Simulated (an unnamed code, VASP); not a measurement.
# YN: VASP beside the unnamed code

The input INCAR:

```
SYSTEM = YN
PREC = Accurate ; ENCUT = 520
EDIFF = 1E-7 ; ISMEAR = -1
SIGMA = 0.05 ; LREAL = .False.
LASPH = .True. ; NELM = 60
ALGO = Normal ; ISIF = 2
LWAVE = .False. ; LCHARG = .False.
GGA = PE ; NBANDS = 15
```

KPOINTS

```
regular mesh
0
Gamma
  9 9 9
  0 0 0
```

Contents of POSCAR:

```
YN
1.0
    0.0000000000      2.6302206994      2.6302206994
    2.6302206994      0.0000000000      2.6302206994
    2.6302206994      2.6302206994      0.0000000000
Y N
1 1
Direct
    0.0000000000      0.0000000000      0.0000000000
    0.2500000000      0.2500000000      0.2500000000
```

input.yaml

```yaml
crystal:
  lattice:
    - [0.0, 2.6302206994, 2.6302206994]
    - [2.6302206994, 0.0, 2.6302206994]
    - [2.6302206994, 2.6302206994, 0.0]
  atoms:
    - { symbol: "Y", position: [0.0, 0.0, 0.0] }
    - { symbol: "N", position: [0.25, 0.25, 0.25] }
hamiltonian:
  xc: pbe
  pseudopotentials: { kind: paw }
kpoints:
  mp_grid: { grid: [9, 9, 9] }
scf:
  occupations: { method: fermi_dirac, width: 0.05 }
output:
  forces: true
  stress: true
  eigenvalues: true
```

Change from the starting cell: volume scaled by 0.98.

Alike in both runs: task single point; functional PBE; k mesh 9 × 9 × 9; occupations fermi-dirac, width 0.05 eV; no spin polarisation.

```csv
,VASP,unnamed code
version,VASP 6.6.1,unnamed code
potentials or method,"VASP PAW PBE potentials, release 64 (Y_sv, N)",unnamed-code PAW
plane-wave cutoff (eV),520,420
valence electrons in the cell,16,16
```

|  | VASP | unnamed code | unnamed code less VASP |
| --- | --- | --- | --- |
| gap on the k mesh at the Fermi level (eV) | 2.14 | 2.15 | +0.014 |
| least direct gap on the mesh (eV) | 2.33 | 2.33 | +0.003 |
| pressure (GPa) | 1.0 | 1.2 | +0.15 |

Caveats: an odd mesh through Γ misses points on the zone boundary, where band edges often lie (VASP); odd divisions of the mesh miss points on the zone boundary, where band edges often lie, so the gap on the mesh can be too wide (unnamed code).

Cost of the runs:

- unnamed code: 2.2 s of wall time on 2 threads of an AMD EPYC (Zen 3), started by `dft run input.yaml --threads 2 --pin off --max-ram 5120MiB --backend cpu --events-out ev --progress --plain --runs-dir out`.

Each run was timed once on a shared host, so it is rough. A run may also have computed things that aren't shown. The unnamed code was a development build. These times show the scale of the cost.
